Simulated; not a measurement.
Crystal: NaNiO2.

```
CELL_PARAMETERS angstrom
2.66500 -1.43000 0.00000
2.66500 1.43000 0.00000
-1.95766 0.00000 5.23600
ATOMIC_POSITIONS crystal
Ni 0.00000 0.00000 0.00000
Na 0.50000 0.50000 0.50000
O 0.72200 0.72200 0.20500
O 0.27800 0.27800 0.79500
```

* Program: an electronic-structure code
* Task: relaxation of cell and atoms
* Functional: PBE
* Potentials or basis: built-in PAW
* Cutoff: 420 eV (not typed: the program's choice for these potentials)
* k mesh: 11 × 11 × 5
* Occupations: fermi-dirac, width 0.05 eV
* Spin: collinear spin, ferromagnetic start
* Starting moments: [1.0, 0.0, 0.0, 0.0] μB

At the start: volume 9.98 Å³/atom.

Question: Where does the relaxation end?

Answer: It ends after 11 steps and the volume is 10.24 Å³/atom (+2.6 %); space group C2/m (No. 12, to 0.05 Å); moment 1.00 μB per cell.

Step by step:
```csv
step,energy change (eV),largest force (eV/Å),volume (Å³)
1,0.0000,0.9304,39.91
2,-0.0440,0.4629,40.31
3,-0.0583,0.0775,40.66
4,-0.0600,0.0624,40.79
5,-0.0618,0.0397,40.81
6,-0.0614,0.0135,40.94
7,-0.0618,0.0005,40.86
8,-0.0665,0.0005,40.86
9,-0.0663,0.0025,40.93
10,-0.0663,0.0020,40.95
11,-0.0666,0.0019,40.95
```

Final structure:
```xyz
4
Lattice="2.7364 -1.4294 -0.0079 2.7364 1.4294 -0.0079 -2.0256 0.0000 5.2403" Properties=species:S:1:pos:R:3 pbc="T T T"
Ni    0.0000    0.0000    0.0000
Na    1.7236    0.0000    2.6123
O     3.4936    0.0000    1.0101
O    -0.0464    0.0000    4.2145
```

Caveat: the plane-wave basis is chosen anew once the cell has moved, so the energies of steps on either side of that aren't comparable; the pressure holds a Pulay correction of +0.6 GPa for the finite cutoff; a cell with one magnetic atom can't hold antiferromagnetic order, which such compounds often take.

Timing: the PBE cell relaxation behind this (4 atoms in its input) needed 49 s on 2 threads of Intel Xeon 6975P-C (Granite Rapids), with a peak memory of 0.59 GiB. The command was `dft run input.yaml --threads 2 --pin off --max-ram 5632MiB --backend cpu --events-out ev --progress --plain --runs-dir out`. The host was shared with other jobs. The program was a development build.
